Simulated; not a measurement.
The cell is ZrSe₂ (CdI2 type); cell and atoms were relaxed with r2SCAN+rVV10. It is trigonal, P-3m1 (No. 164); conventional cell a = 3.788 Å, c = 6.180 Å, 25.60 Å³ an atom. Zr has 6 Se at 2.69 Å; Se has 3 Zr at 2.69 Å.

The questions ask for values computed with an electronic-structure code on this geometry. No magnetic order and no zero-point or thermal motion.

Question: Is there a gap with r2SCAN, and of what kind?

Answer: With r2SCAN the valence top lies at k = (-0.047, 0.021, 0) and the conduction bottom at L, 0.61 eV higher; the smallest vertical gap, at Γ, is 1.35 eV.

Question: Estimate the gap with HSE06 on 6×6×4.

Answer: HSE06 gives an indirect gap of 0.95 eV, from k = (-0.047, 0.021, 0) to L; the least direct gap is 1.79 eV at Γ. The gap differs by +0.34 eV from r2SCAN's.

Question: What does PBE0 give for the gap (6×6×4 mesh)?

Answer: PBE0 gives an indirect gap of 1.60 eV, from k = (-0.047, 0.021, 0) to L; the least direct gap is 2.45 eV at Γ. The gap differs by +0.99 eV from r2SCAN's.

Question: Roughly how does the cost of the PBE0 run (6×6×4) compare with r2SCAN's (12×12×4)?

Answer: About 17 times as much (2.6 core-minutes against 9 core-seconds, on a shared machine).

Question: What do these levels agree on?

Answer: Among these functionals the gap stays indirect.

Question: How do these values compare with experiment?

Answer:
Comparison with experiment:
- Gap, measured 1.2 eV (indirect): r2SCAN 0.61 (-0.59), HSE06 0.95 (-0.25), PBE0 1.60 (+0.40), PBE+SOC 0.17 (-1.03) eV. Source: 1.2 eV (fundamental indirect gap, quoted from earlier experiment; Literature value; other experiments cited in the same table give 1.10 and 1.18 eV; quoted in “Stress-Tuned Optical Transitions in Layered 1T-MX2 (M= Hf, Zr, Sn; X= S, Se) Crystals”, 2022, arxiv:2210.12074).
Measured gaps include zero-point and thermal shifts, optical ones also the exciton binding, and spin-orbit coupling, which only the levels marked +SOC hold. Reports marked as nanostructured, strained, doped, implanted or mixed samples, and transport gaps, were set aside.

Where an edge lies off the special points, it is a point of the mesh or the k point where a search put PBE's edge or least direct gap, reused for the other functionals, whose own edges may lie a little apart.

Coordinates of k points refer to the reciprocal vectors of the primitive cell of the runs.

The meshes of the hybrids are coarse, so their gaps aren't converged to the digits shown.

PBE's own run along the path (0.31 eV) came before the search for the edges and missed one, so it isn't listed.
